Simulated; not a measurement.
# HfB: other elements on the same sites

The task here is to estimate one member of a computed series from the others.

Method: DFT PBEsol, scalar-relativistic, plane waves, PAW.

2 further runs of the same task are left out: 2 set aside as unsound or not needed. Runs told in other sessions of the task aren't counted.

## The starting structure

The structure is cubic, space group Fm-3m (No. 225). Conventional cell: a = 4.788 Å, b = 4.788 Å, c = 4.788 Å, α = 90.00°, β = 90.00°, γ = 90.00°. Hf (site symmetry m-3m) is surrounded by 6 B at 2.39 Å. Around B (site symmetry m-3m) lie 6 Hf at 2.39 Å.

Structure file:

```
CELL_PARAMETERS angstrom
0.00000 2.39395 2.39395
2.39395 0.00000 2.39395
2.39395 2.39395 0.00000
ATOMIC_POSITIONS crystal
Hf 0.50000 0.50000 0.50000
B 0.00000 0.00000 0.00000
```

This cell was relaxed beforehand with the same method: volume 13.72 Å³/atom, gap on the mesh none (metal).

Set-up of the first run:

Input file input.yaml:

```yaml
crystal:
  lattice:
    - [0.0, 2.6206483822, 2.6206483822]
    - [2.6206483822, 0.0, 2.6206483822]
    - [2.6206483822, 2.6206483822, 0.0]
  atoms:
    - { symbol: Zr, position: [0.5, 0.5, 0.5] }
    - { symbol: Al, position: [0.0, 0.0, 0.0] }
basis:
  ecutwfc: 420
kpoints:
  mp_grid: { grid: [6, 6, 6] }
hamiltonian:
  xc: pbesol
scf:
  occupations: { method: gaussian, width: 0.1 }
output:
  forces: true
  stress: true
  eigenvalues: true
```

Started as:

```console
> dft run input.yaml --threads 1 --pin off --max-ram 2560MiB --backend cpu --events-out ev --progress --plain --runs-dir out
```

Among the steps run: Probe: one point at the start (ZrAl); Rough relaxation on the coarse mesh (ZrAl); Relaxing cell and atoms (ZrAl); Quick check of gap, pressure and forces (TiGa); Relaxing cell and atoms (TiGa); Quick check of gap, pressure and forces (BRu); A loose first relaxation (BRu); Relaxing cell and atoms (BRu).

One of the session's tables, all rows but one given; the rest of the session is left out.

Lengths are those of the vectors of the cell that was run:

| swap | volume (Å³/atom) | a (Å) | b (Å) | c (Å) | ΔH_f (eV/atom) |
| --- | --- | --- | --- | --- | --- |
| none | 13.72 | 3.386 | 3.386 | 3.386 | -0.436 |
| B → Al, Hf → Zr | ? | ? | ? | ? | ? |
| B → Ga, Hf → Ti | 17.10 | 3.643 | 3.643 | 3.643 | -0.109 |
| Hf → Ru | 10.18 | 3.065 | 3.065 | 3.065 | 0.121 |

**Question.** Estimate the row for B → Al, Hf → Zr.

The run gave: volume (Å³/atom): 20.96; a (Å): 3.899; b (Å): 3.899; c (Å): 3.899; ΔH_f (eV/atom): 0.054. In the column «volume (Å³/atom)» it is the highest.

Lengths are those of the computed cell. ΔH_f is taken against the elements in their standard states, computed with the same functional; temperature and zero-point motion are left out.

Wall times with 2 atoms in the input, where recorded: PBEsol single point (3 runs), 0.73 to 0.88 s each; PBEsol cell relaxation (5 runs), 2.7 to 13 s each. They ran on one thread of Arm Neoverse V2. The times give a sense of scale, and aren't a controlled comparison. The hosts were shared, and the program was a development build.
